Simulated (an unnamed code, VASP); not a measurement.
**Cr: VASP beside the unnamed code**

```xyz
1
Lattice="-1.4617 1.4617 1.4032 1.4617 -1.4617 1.4032 1.4617 1.4617 -1.4032" Properties=species:S:1:pos:R:3 pbc="T T T"
Cr    0.0000    0.0000    0.0000
```

Alike in both runs: task single point; functional PBE; k mesh 26 × 26 × 26; occupations gaussian, width 0.15 eV; no spin polarisation.

|  | VASP | unnamed code |
| --- | --- | --- |
| version | VASP 6.6.1 | unnamed code |
| potentials or method | VASP PAW PBE potentials, release 64 (Cr_pv) | scalar-relativistic, plane waves, PAW |
| plane-wave cutoff (eV) | 520 | 420 |
| valence electrons in the cell | 12 | 14 |

The unnamed code gave:

```
gap on the k mesh at the Fermi level (eV)       : none
pressure (GPa)                                  : -8.6
largest component of the traceless stress (GPa) : 8.78
```

Which values does VASP return?

gap on the k mesh at the Fermi level (eV): none; pressure (GPa): -9.1; largest component of the traceless stress (GPa): 8.71.

A gap of «none» marks a metal or a gap that the smearing closes. With one functional, cell and mesh, what is left measures potentials, basis and numerics. The two sets of potentials don't hold the same shells in valence.

Caveats: the run has no spin polarisation. Spin polarisation is off, so any magnetic state and its effect on volume and gap are missing.

Run times:

- unnamed code: 8 s of wall time on 1 thread of an Arm Neoverse V2, started by `dft run input.yaml --threads 1 --pin off --max-ram 2560MiB --backend cpu --events-out ev --progress --plain --runs-dir out`.

Each time is that of a single run on a shared host, so it is rough. A run may also have computed things that aren't shown. The unnamed code was a development build. These times show the scale of the cost.
